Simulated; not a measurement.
TiS2:

```
Ti S
1.0
     3.41200    0.00000    0.00000
    -1.70600    2.95488    0.00000
     0.00000    0.00000    5.69500
Ti S
1 2
Cartesian
  0.0000 0.0000 0.0000
  1.7060 0.9850 4.2713
  0.0000 1.9699 1.4238
```

Program: an electronic-structure code. Alike in all runs: potentials or basis built-in PAW; no spin polarisation; cell as given; k mesh 5 × 5 × 3; smearing fermi-dirac 0.05 eV; the mesh is coarse, so values aren't converged.

Order these runs on this cell by their pressure, lowest first.
A. level r2SCAN50; cutoff (eV) 500
B. level HF; cutoff (eV) 420
C. level HSE03; cutoff (eV) 420; points for each segment of the path 4

A (-2.5 GPa), C (-0.8 GPa), B (6.7 GPa).

Caveats: all runs use coarse meshes; the PAW data sets come from PBE, with cores solved anew for the run's functional, which leaves a small shift of forces and pressure; the thresholds are loose for stress.

Time and hardware: 3 timed runs behind this (inputs of 3 atoms) took 9.4 s to 2.6 min of wall time each, on 2 threads of AMD EPYC 7R13 (Zen 3) or Arm Neoverse V1, plus one NVIDIA H100 GPU for 2 of the runs. The hosts were shared, and the program was a development build.
